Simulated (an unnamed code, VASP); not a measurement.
**Co, level by level in two programs**

```
Co
1.0
     2.50307    0.00000    0.00000
    -1.25154    2.16772    0.00000
     0.00000    0.00000    8.19467
Co
4
Direct
  0.66667 0.33333 0.75000
  0.00000 0.00000 0.50000
  0.33333 0.66667 0.25000
  0.00000 0.00000 0.00000
```

Change from the starting cell: volume scaled by 1.04.

Single points on this cell with VASP 6.6.1 and the unnamed code. Each row is one pair of runs. Alike in all rows: spin: collinear, ferromagnetic start; k mesh: 12 × 12 × 4; smearing: fermi-dirac, width 0.05 eV; VASP's potentials, cutoff: VASP PAW PBE potentials, release 64 (Co), 520 eV.

| level | unnamed code's potentials, cutoff | gap on the k mesh at the Fermi level (eV), VASP | gap on the k mesh at the Fermi level (eV), the unnamed code | pressure (GPa), VASP | pressure (GPa), the unnamed code | largest component of the traceless stress (GPa), VASP | largest component of the traceless stress (GPa), the unnamed code |
| --- | --- | --- | --- | --- | --- | --- | --- |
| PBE | JTH PAW, 1320 eV | none | none | -4.3 | -3.4 | 2.24 | 2.25 |
| PBE | unnamed-code PAW, 420 eV | none | none | -4.3 | -3.6 | 2.24 | 2.25 |
| PBE | unnamed-code PAW polarizable, 420 eV | none | none | -4.3 | -3.6 | 2.24 | 2.23 |
| PBE | SPMS NC, 844 eV | none | none | -4.3 | -3.6 | 2.24 | 2.25 |
| PBE | unnamed-code PAW earlier set, 1000 eV | none | none | -4.3 | -3.7 | 2.24 | 2.23 |
| PBE | PseudoDojo standard (PBE files), 1306 eV | none | none | -4.3 | -3.3 | 2.24 | 2.18 |
| PBEsol | unnamed-code PAW, 420 eV | none | none | -13.9 | -13.3 | 2.32 | 2.34 |

Pressure (GPa): the two programs differ by at most 0.94; largest component of the traceless stress (GPa): the two programs differ by at most 0.06.

A gap of «none» marks a metal or a gap that the smearing closes.

Caveats: the PAW data sets were made with another functional, which shifts forces and pressure a little (VASP); the PAW data sets come from PBE, with cores solved anew for the run's functional, which leaves a small shift of forces and pressure (unnamed code).

Wall times: PBEsol single point in the unnamed code, 15 s on one thread; PBE single point in the unnamed code (6 runs), 13 to 64 s each on 1 to 2 threads. They ran on various AMD EPYC, Arm Neoverse and Intel Xeon processors. Each time covers all that its run computed. The hosts were shared, so the times are rough. The unnamed code was a development build.
